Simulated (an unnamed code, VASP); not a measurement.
Given: the input of a run of the unnamed code on GeS2.

File input.yaml:

```yaml
crystal:
  lattice:
    - [3.48734955, 0.0, 0.0]
    - [0.0, 3.48734955, 0.0]
    - [0.0, 0.0, 11.38042621]
  atoms:
    - { symbol: Ge, position: [0.5, 0.5, 0.0] }
    - { symbol: Ge, position: [0.0, 0.0, 0.5] }
    - { symbol: S, position: [0.5, 0.0, 0.12345634] }
    - { symbol: S, position: [0.5, 0.0, 0.62345634] }
    - { symbol: S, position: [0.0, 0.5, 0.37654366] }
    - { symbol: S, position: [0.0, 0.5, 0.87654366] }
hamiltonian:
  xc: pbe
  pseudopotentials: { kind: paw }
kpoints:
  mp_grid: { grid: [8, 8, 3] }
scf:
  occupations: { method: gaussian, width: 0.05 }
output:
  forces: true
  stress: true
  eigenvalues: true
```

Potentials or basis: unnamed-code PAW.

Command:

```bash
$ dft run input.yaml --threads 2 --pin off --max-ram 5632MiB --backend cpu --events-out ev --progress --plain --runs-dir out
```

Task: Translate it to VASP 6.6.1. Potentials there: VASP PAW PBE potentials, release 64 (Ge_d, S).

Result: As run (the cutoff follows the program's own potentials):

File run.py:

```python
from ase.calculators.vasp import Vasp
from ase.dft.bandgap import bandgap
from ase.spacegroup import crystal

atoms = crystal(
    ['Ge', 'S'],
    basis=[[0.5, 0.5, 0.0], [0.5, 0.0, 0.12345634]],
    spacegroup=137,
    setting=1,
    cellpar=[3.48734955, 3.48734955, 11.38042621, 90.0, 90.0, 90.0],
    primitive_cell=True,
)
calc = Vasp(
    directory='calc',
    xc='pbe',
    pp='PBE',
    setups='materialsproject',
    prec='Accurate',
    encut=520,
    ediff=1e-06,
    ismear=0,
    sigma=0.05,
    lreal=False,
    lasph=True,
    nelm=60,
    algo='Normal',
    isif=2,
    lwave=False,
    lcharg=False,
    kpts=[8, 8, 3],
    gamma=True,
    nbands=35,
)
atoms.calc = calc

print('energy (eV):', atoms.get_potential_energy())
print('free energy (eV):', atoms.get_potential_energy(force_consistent=True))
print('forces (eV/A):')
print(atoms.get_forces())
print('stress (eV/A^3, Voigt):', atoms.get_stress())
print('Fermi level (eV):', calc.get_fermi_level())
gap, top, bottom = bandgap(calc)
print('band gap (eV):', gap, 'from (spin, k, band)', top, 'to', bottom)
```

Potentials or basis: VASP PAW PBE potentials, release 64 (Ge_d, S).

Run with:

```sh
$ python run.py
```

Both were run:

|  | VASP | unnamed code | unnamed code less VASP |
| --- | --- | --- | --- |
| gap on the k mesh at the Fermi level (eV) | 1.17 | 1.13 | -0.042 |
| least direct gap on the mesh (eV) | 1.41 | 1.38 | -0.038 |
| pressure (GPa) | 2.2 | 2.5 | +0.28 |
| largest component of the traceless stress (GPa) | 0.52 | 0.56 | +0.049 |
| rms of the force components (eV/Å) | 0.128 | 0.148 | +0.0203 |

Atom by atom the forces differ by 0.020 eV/Å (rms over components). With one functional, cell and mesh, what is left measures potentials, basis and numerics.

Caveats: this functional lacks dispersion, which binds the layers, so the pressure and a relaxed spacing across them are unreliable; an odd mesh through Γ misses points on the zone boundary, where band edges often lie (VASP); odd divisions of the mesh miss points on the zone boundary, where band edges often lie, so the gap on the mesh can be too wide (unnamed code).

Run times:

- unnamed code: 4.2 s of wall time on 2 threads of an Intel Xeon at 2.7 GHz, started by `dft run input.yaml --threads 2 --pin off --max-ram 5632MiB --backend cpu --events-out ev --progress --plain --runs-dir out`.

Each run was timed once on a shared host, so it is rough. A run may also have computed things that aren't shown. The unnamed code was a development build. These times show the scale of the cost.
